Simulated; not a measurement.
# BiO (R3m): further runs

Runs on BiO. Level: PBEsol. Tasks: single point.

Everything below comes from runs of the program. Logs are shortened: lines on timing, memory, paths and dates and some standing lists are left out, and cuts for length are marked.

## (1) Starting point

The structure is trigonal, space group R3m (No. 160). The conventional cell has a = 4.000 Å, b = 4.000 Å, c = 9.367 Å, α = 90.00°, β = 90.00°, γ = 120.00°. Bi (site symmetry 3m) has 4 O at 2.41 to 2.44 Å as nearest neighbours. O (site symmetry 3m) is surrounded by 4 Bi at 2.41 to 2.44 Å.

The cell comes from a database or a generator and needn't be the stable form of this composition.

## (2) Single point, PBEsol, 20.33 Å³/atom (volume scaled by 0.94)

input.yaml

```yaml
crystal:
  lattice:
    - [1.9590728313, 1.1310712265, 3.0585898092]
    - [-1.9590728313, 1.1310712265, 3.0585898092]
    - [0.0, -2.262142453, 3.0585898092]
  atoms:
    - { symbol: Bi, position: [0.007272, 0.007272, 0.007272] }
    - { symbol: O, position: [0.267728, 0.267728, 0.267728] }
kpoints:
  mp_grid: { grid: [8, 8, 8] }
scf:
  occupations: { method: fermi_dirac, width: 0.05 }
hamiltonian:
  xc: pbesol
  pseudopotentials: { kind: all_electron, lapw: { basis_error: 0.0005 } }
output:
  forces: true
  stress: true
  eigenvalues: true
```

Potentials or basis: all-electron LAPW, scalar-relativistic.

Command:

```sh
dft run input.yaml --threads 1 --pin off --max-ram 3072MiB --backend cpu --events-out ev --progress --plain --runs-dir out
```

What it wrote:

```text
Warning: RAYON_NUM_THREADS=1 ignored (pool sized by the plan → 1); use --threads N
LAPW: plane waves up to 9.351 Å⁻¹, error target 5.0e-4 eV per atom; small_component_spin mean_spin; O in spheres of 1.043 Å, 8 of its electrons in bands, Dirac shells []; Bi in spheres of 1.316 Å, 47 of its electrons in bands, Dirac shells [] (how accurate: hamiltonian.pseudopotentials.lapw.basis_error, Limitations)
Engine: dft, aarch64-unknown-linux-gnu
Pseudopotentials: kind: all_electron
Pseudopotential: Bi, LAPW, valence charge 47, lapw/all_electron/scalar/gaussian/Bi, Koelling and Harmon's equation, gaussian nucleus
Pseudopotential: O, LAPW, valence charge 8, lapw/all_electron/scalar/gaussian/O, Koelling and Harmon's equation, gaussian nucleus
Functional definition: PBEsol
  exchange = pbesol_x
  correlation = pbesol_c
Crystal: 2 atoms, lattice volume = 40.664 Å³
Basis set: ecut = 333.17039865017335 eV, 543 PW (Γ), exchange–correlation at level 2
Bands: 33, of which v1, the nominal top of the filled ones, is band 28 counted from 1 (27 counted from 0)
Symmetry: 6 space group operations
Space group: R3m (ITA 160), of the structure as read, at distance tolerance 3.4e-5 Å
k-points: 65 of 512 (time reversal used)
Non-local potential: Bi, projectors of the file, none
Non-local potential: O, projectors of the file, none
Initial density: superposition of atomic densities (chi_scale 0.1, normalization cell, long waves kept (reshape's long-wave potential 0.00 eV rms))
Initial wavefunctions: plane waves of lowest kinetic energy (no species holds an atomic orbital)
Functional: x = pbesol(κ = 0.804, μ = 0.12345679012345678), c = pbesol(β = 0.046)
iter 1 solved again at ethr=7.37e-3 eV; its pass at ethr=1.00e-1 eV (dr2=4.06e0 eV) is discarded
SCF iter   1: F=—  HF=-587593.701832 eV  |F-HF|=—  |Δ(HF+E_count)|=         —  Δρ=7.95e-2  dr2=4.06e0  ethr=7.37e-3  ⟨swp⟩=2.0  Hψ=12530  notcnv=0
preconditioner: auto → LDOS  [metal: Δε(μ)=0.014 eV  Ē_g=21.852 eV  σ=0.050 eV  W_gap=0.07  n_scr=14 (ndim 8)  ℏωp=26.7 eV  f_vac=0.204  D(μ)=2.18/eV (n_scr^D=14)  β→1.0]
SCF iter   2: F=—  HF=-587591.998363 eV  |F-HF|=—  |Δ(HF+E_count)|=    1.70e0  Δρ=3.76e-2  dr2=1.02e0  ethr=7.37e-3  ⟨swp⟩=2.0  Hψ=5669  notcnv=0
iter 3 solved again at ethr=5.41e-5 eV; its pass at ethr=1.86e-3 eV (dr2=2.98e-2 eV) is discarded
SCF iter   3: F=—  HF=-587591.770542 eV  |F-HF|=—  |Δ(HF+E_count)|=   2.28e-1  Δρ=7.46e-3  dr2=2.97e-2  ethr=5.41e-5  ⟨swp⟩=2.0  Hψ=11020  notcnv=0
SCF iter   4: F=—  HF=-587591.778185 eV  |F-HF|=—  |Δ(HF+E_count)|=         —  Δρ=3.23e-3  dr2=6.37e-3  ethr=5.40e-5  ⟨swp⟩=3.0  Hψ=6744  notcnv=0
the basis was enlarged: its passes take 240.0 KiB over the memory plan, 1 of 1 planned eigensolver slots
SCF iter   5: F=—  HF=-587591.773824 eV  |F-HF|=—  |Δ(HF+E_count)|=   4.36e-3  Δρ=1.23e-3  dr2=1.03e-3  ethr=1.16e-5  ⟨swp⟩=2.4  Hψ=6267  notcnv=0
SCF iter   6: F=—  HF=-587591.772988 eV  |F-HF|=—  |Δ(HF+E_count)|=   8.36e-4  Δρ=5.44e-4  dr2=2.22e-4  ethr=1.87e-6  ⟨swp⟩=2.0  Hψ=6169  notcnv=0
SCF iter   7: F=—  HF=-587591.772967 eV  |F-HF|=—  |Δ(HF+E_count)|=   2.13e-5  Δρ=1.29e-4  dr2=1.04e-5  ethr=4.04e-7  ⟨swp⟩=2.9  Hψ=6259  notcnv=0
SCF iter   8: F=—  HF=-587591.772968 eV  |F-HF|=—  |Δ(HF+E_count)|=   9.36e-7  Δρ=4.05e-5  dr2=1.02e-6  ethr=1.89e-8  ⟨swp⟩=2.9  Hψ=6336  notcnv=0
SCF iter   9: F=—  HF=-587591.772968 eV  |F-HF|=—  |Δ(HF+E_count)|=   4.84e-8  Δρ=1.51e-5  dr2=1.07e-7  ethr=1.85e-9  ⟨swp⟩=2.9  Hψ=6268  notcnv=0
SCF iter  10: F=-587591.772968 eV  HF=-587591.772968 eV  |F-HF|=1.48e-8  |Δ(HF+E_count)|=   4.49e-8  Δρ=4.62e-6  dr2=5.03e-9  ethr=1.94e-10  ⟨swp⟩=3.0  Hψ=6441  notcnv=0
SCF 1 converged in 10 iterations: F = -587591.772968 eV  dr2 = 5.03e-9
SCF converged after 10 iterations
Free energy (F): -587591.772968 eV
Harris-Foulkes:  -587591.772968 eV  (|F-HF|=1.48e-8)
Internal energy: -587591.761974 eV  (E = F + TS)
E sigma→0 (E₀):  -587591.767471 eV
Entropy (-TS):   -0.010994 eV (-5.497 meV/atom)
Fermi energy:    13.942848 eV
--- Per-component energies (eV) ---
  E_band       = -7785.775264
  E_kinetic    = 679826.958850
  E_xc         = -10874.427369
  E_electrostatic = -1256544.293455  (all electrons and nuclei)
  E_smearing   = -0.010994  (= −TS)
  E_closure    = 0.000000  (closes the sum)
  E_atoms      = -587581.201183  (free atoms, spherical and without spin; not in F)
  Σ components = -587591.772968   (vs F -587591.772968, Δ=0.00e0)
  Basis errors (estimates in eV, not in F): energy 2.1e-4 per atom: plane waves 1.9e-4 (1.1e-4 summed), levels above the bands 3.9e-85, relativity 4.5e-8, radial functions 1.8e-5, core shells 1.5e-8; eigenvalues (radial functions only) 2.0e-6; not estimated: angular momenta, meshes, grids; target (lapw.basis_error) 5.0e-4; muffin-tin radii O 1.043 Å, Bi 1.316 Å
--- Forces (eV/Å), atoms counted from 1 ---
  atom   1  Bi    -0.00000000    -0.00000000     0.00617076
  atom   2  O     -0.00000000     0.00000000    -0.00618037
  max |Σ_I F_I| component: 9.61e-6 eV/Å
--- Stress (GPa, compression-positive) ---
        2.559777      -0.000000       0.000000
       -0.000000       2.559777      -0.000000
       -0.000000       0.000000       2.076447
  P = ⅓ Tr σ = 2.3987 GPa (23.987 kbar)
--- Band table (eV; the first three rows and the last of 65) ---
  k-point 0: bands = ["-491.5415", "-411.9550", "-411.9550", "-411.9496", "-411.9496", "-411.9451", "-140.2241", "-135.3728", "-135.3724", "-135.3699", "-135.3699", "-135.3652", "-135.3652", "-135.3629", "-78.4392", "-78.4392", "-78.4314", "-9.8937", "-9.8937", "-9.8730", "-9.8333", "-9.8333", "-6.1277", "3.6700", "9.2935", "9.2935", "9.5576", "16.1698", "16.1698", "16.5345", "19.5113", "23.9387", "23.9387"]
  k-point 1: bands = ["-491.5415", "-411.9550", "-411.9550", "-411.9496", "-411.9496", "-411.9451", "-140.2241", "-135.3728", "-135.3724", "-135.3699", "-135.3699", "-135.3652", "-135.3652", "-135.3629", "-78.4393", "-78.4392", "-78.4315", "-9.9073", "-9.8885", "-9.8686", "-9.8334", "-9.8322", "-6.0177", "3.4777", "9.2010", "9.3315", "9.4769", "15.2835", "16.3209", "16.5536", "20.6845", "23.3375", "23.4454"]
  k-point 2: bands = ["-491.5415", "-411.9550", "-411.9550", "-411.9496", "-411.9496", "-411.9451", "-140.2241", "-135.3728", "-135.3724", "-135.3699", "-135.3699", "-135.3652", "-135.3652", "-135.3629", "-78.4393", "-78.4393", "-78.4315", "-9.9418", "-9.8797", "-9.8624", "-9.8297", "-9.8226", "-5.7339", "2.9925", "8.9921", "9.2586", "9.3555", "14.3568", "16.6185", "16.6354", "21.0743", "22.9624", "23.6560"]
  k-point 64: bands = ["-491.5415", "-411.9550", "-411.9550", "-411.9496", "-411.9496", "-411.9451", "-140.2241", "-135.3728", "-135.3724", "-135.3699", "-135.3699", "-135.3652", "-135.3652", "-135.3629", "-78.4393", "-78.4393", "-78.4318", "-9.9988", "-9.8769", "-9.8769", "-9.7995", "-9.7995", "-5.2197", "2.6781", "8.5821", "8.7194", "8.7194", "14.3628", "16.3614", "16.3614", "20.2663", "23.7916", "23.7916"]
```

Run time: 59 s. Hardware: 1 thread of Arm Neoverse V1, shared host; peak memory 0.41 GiB.

What came out:

```
Free energy            : -587591.7730 eV
Pressure               : 2.4 GPa
Largest force          : 0.006 eV/Å
Band gap on the k mesh : none (metal or under the smearing width)
```

Caveat: spin-orbit coupling is left out, which moves the levels of the heavy elements; an odd number of electrons without spin polarisation forces a metal; a magnetic or distorted state may lie lower.

## (3) Single point, PBEsol, 20.76 Å³/atom (volume scaled by 0.96)

Edit input.yaml of step 2 so:

```diff
@@ -2,5 +2,5 @@
   lattice:
-    - [1.9590728313, 1.1310712265, 3.0585898092]
-    - [-1.9590728313, 1.1310712265, 3.0585898092]
-    - [0.0, -2.262142453, 3.0585898092]
+    - [1.9728695734, 1.1390367793, 3.0801298838]
+    - [-1.9728695734, 1.1390367793, 3.0801298838]
+    - [0.0, -2.2780735586, 3.0801298838]
   atoms:
```

Potentials or basis: all-electron LAPW, scalar-relativistic.

Command:

```sh
dft run input.yaml --threads 1 --pin off --max-ram 3072MiB --backend cpu --events-out ev --progress --plain --runs-dir out
```

It took 58 s on 1 thread of Arm Neoverse V1, shared host; peak memory 0.41 GiB.

It converged, with:

```yaml
Free_energy: -587591.7805 eV
Pressure: 0.4 GPa
Largest_force: 0.016 eV/Å
Band_gap_on_the_k_mesh: none (metal or under the smearing width)
```

Caveat: spin-orbit coupling is left out, which moves the levels of the heavy elements; an odd number of electrons without spin polarisation forces a metal; a magnetic or distorted state may lie lower.

## (4) Single point, PBEsol, 21.20 Å³/atom (volume scaled by 0.98)

Edit input.yaml of step 3 so:

```diff
@@ -2,5 +2,5 @@
   lattice:
-    - [1.9728695734, 1.1390367793, 3.0801298838]
-    - [-1.9728695734, 1.1390367793, 3.0801298838]
-    - [0.0, -2.2780735586, 3.0801298838]
+    - [1.9864760004, 1.1468924536, 3.1013728301]
+    - [-1.9864760004, 1.1468924536, 3.1013728301]
+    - [0.0, -2.2937849072, 3.1013728301]
   atoms:
```

Command:

```sh
dft run input.yaml --threads 1 --pin off --max-ram 3072MiB --backend cpu --events-out ev --progress --plain --runs-dir out
```

It took 58 s on 1 thread of Arm Neoverse V1, shared host; peak memory 0.41 GiB.

The run converged. Its results:

- Free energy: -587591.7780 eV
- Pressure: -1.3 GPa
- Largest force: 0.026 eV/Å
- Band gap on the k mesh: none (metal or under the smearing width)

Caveat: spin-orbit coupling is left out, which moves the levels of the heavy elements; an odd number of electrons without spin polarisation forces a metal; a magnetic or distorted state may lie lower.

## (5) Single point, PBEsol, 21.63 Å³/atom

Edit input.yaml of step 4 so:

```diff
@@ -2,5 +2,5 @@
   lattice:
-    - [1.9864760004, 1.1468924536, 3.1013728301]
-    - [-1.9864760004, 1.1468924536, 3.1013728301]
-    - [0.0, -2.2937849072, 3.1013728301]
+    - [1.9998985427, 1.154641962, 3.1223286876]
+    - [-1.9998985427, 1.154641962, 3.1223286876]
+    - [0.0, -2.309283924, 3.1223286876]
   atoms:
```

Command:

```sh
dft run input.yaml --threads 1 --pin off --max-ram 3072MiB --backend cpu --events-out ev --progress --plain --runs-dir out
```

It took 58 s on 1 thread of Arm Neoverse V1, shared host; peak memory 0.41 GiB.

The run converged. Its results:

| Quantity | Value |
| --- | --- |
| Free energy | -587591.7665 eV |
| Pressure | -2.9 GPa |
| Largest force | 0.035 eV/Å |
| Band gap on the k mesh | none (metal or under the smearing width) |

Caveat: spin-orbit coupling is left out, which moves the levels of the heavy elements; an odd number of electrons without spin polarisation forces a metal; a magnetic or distorted state may lie lower.

## (6) Single point, PBEsol, 22.06 Å³/atom (volume scaled by 1.02)

Edit input.yaml of step 5 so:

```diff
@@ -2,5 +2,5 @@
   lattice:
-    - [1.9998985427, 1.154641962, 3.1223286876]
-    - [-1.9998985427, 1.154641962, 3.1223286876]
-    - [0.0, -2.309283924, 3.1223286876]
+    - [2.0131432899, 1.1622888204, 3.1430069636]
+    - [-2.0131432899, 1.1622888204, 3.1430069636]
+    - [0.0, -2.3245776407, 3.1430069636]
   atoms:
```

Potentials or basis: all-electron LAPW, scalar-relativistic.

Command:

```sh
dft run input.yaml --threads 1 --pin off --max-ram 3072MiB --backend cpu --events-out ev --progress --plain --runs-dir out
```

Run time: 60 s. Hardware: 1 thread of Arm Neoverse V1, shared host; peak memory 0.41 GiB.

The run converged. Its results:

```yaml
Free_energy: -587591.7470 eV
Pressure: -4.3 GPa
Largest_force: 0.043 eV/Å
Band_gap_on_the_k_mesh: none (metal or under the smearing width)
```

Caveat: spin-orbit coupling is left out, which moves the levels of the heavy elements; an odd number of electrons without spin polarisation forces a metal; a magnetic or distorted state may lie lower.

## (7) Single point, PBEsol, 22.50 Å³/atom (volume scaled by 1.04)

Edit input.yaml of step 6 so:

```diff
@@ -2,5 +2,5 @@
   lattice:
-    - [2.0131432899, 1.1622888204, 3.1430069636]
-    - [-2.0131432899, 1.1622888204, 3.1430069636]
-    - [0.0, -2.3245776407, 3.1430069636]
+    - [2.0262160152, 1.1698363618, 3.1634166717]
+    - [-2.0262160152, 1.1698363618, 3.1634166717]
+    - [0.0, -2.3396727237, 3.1634166717]
   atoms:
```

Command:

```sh
dft run input.yaml --threads 1 --pin off --max-ram 3072MiB --backend cpu --events-out ev --progress --plain --runs-dir out
```

Wall time 58 s (1 thread of Arm Neoverse V1, shared host); peak memory 0.41 GiB.

It converged, with:

```
Free energy            : -587591.7203 eV
Pressure               : -5.6 GPa
Largest force          : 0.050 eV/Å
Band gap on the k mesh : none (metal or under the smearing width)
```

Caveat: spin-orbit coupling is left out, which moves the levels of the heavy elements; an odd number of electrons without spin polarisation forces a metal; a magnetic or distorted state may lie lower.

## (8) Single point, PBEsol, 22.93 Å³/atom (volume scaled by 1.06)

Edit input.yaml of step 7 so:

```diff
@@ -2,5 +2,5 @@
   lattice:
-    - [2.0262160152, 1.1698363618, 3.1634166717]
-    - [-2.0262160152, 1.1698363618, 3.1634166717]
-    - [0.0, -2.3396727237, 3.1634166717]
+    - [2.0391221977, 1.1772877498, 3.1835663657]
+    - [-2.0391221977, 1.1772877498, 3.1835663657]
+    - [0.0, -2.3545754995, 3.1835663657]
   atoms:
```

Command:

```sh
dft run input.yaml --threads 1 --pin off --max-ram 3072MiB --backend cpu --events-out ev --progress --plain --runs-dir out
```

Run time: 56 s. Hardware: 1 thread of Arm Neoverse V1, shared host; peak memory 0.4 GiB.

Results (log left out):

```yaml
Free_energy: -587591.6873 eV
Pressure: -6.7 GPa
Largest_force: 0.057 eV/Å
Band_gap_on_the_k_mesh: none (metal or under the smearing width)
```

Caveat: spin-orbit coupling is left out, which moves the levels of the heavy elements; an odd number of electrons without spin polarisation forces a metal; a magnetic or distorted state may lie lower.

## (9) For comparison

An earlier run on the cell as given: functional PBEsol; potentials or basis all-electron LAPW, scalar-relativistic; cutoff 295 eV (chosen from the basis error); basis error allowed 0.001 eV/atom; k mesh 8 × 8 × 8; occupations fermi-dirac, width 0.05 eV; no spin polarisation.

- Pressure: -2.9 GPa
- Largest force: 0.035 eV/Å
- Band gap on the k mesh: none (metal or under the smearing width)
- Loewdin charges: Bi +0.84; O -0.74 e
